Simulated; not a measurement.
Sn2Ir:

```
Ir Sn
1.0
     0.00000    3.16900    3.16900
     3.16900    0.00000    3.16900
     3.16900    3.16900    0.00000
Ir Sn
1 2
Direct
  0.00000 0.00000 0.00000
  0.75000 0.75000 0.75000
  0.25000 0.25000 0.25000
```

Base run:

| Item | Value |
| --- | --- |
| Program | unnamed code |
| Functional | BLYP |
| Potentials or basis | built-in PAW |
| Cutoff | 420 eV |
| Density cutoff | 1680 eV |
| k mesh | 7 × 7 × 7 |
| Occupations | fermi-dirac, width 0.05 eV |
| Spin | no spin polarisation |

Its results: band gap on the k mesh none (metal or under the smearing width); pressure 12.7 GPa.

Problem. The run is repeated on the same cell with these changes: functional from BLYP to PBEsol. What comes out?

Solution. Band gap on the k mesh none (metal or under the smearing width); pressure 0.2 GPa.

PBEsol binds more tightly than BLYP, so the same cell stands under less pressure.

Caveats: the PAW data sets come from PBE, with cores solved anew for the run's functional, which leaves a small shift of forces and pressure; the potentials were made for another functional, which shifts forces and pressure (some runs).

Not every run made on this cell is shown here.

Wall-clock times with 3 atoms in the input: PBEsol band structure, 5.7 s; BLYP band structure, 5.7 s. They ran on one thread of Intel Xeon at 2.3 GHz. Launch command: `dft run input.yaml --threads 1 --pin off --max-ram 3584MiB --backend cpu --events-out ev --progress --plain --runs-dir out`. This isn't a like-for-like benchmark. The hosts were shared, and the program was a development build.
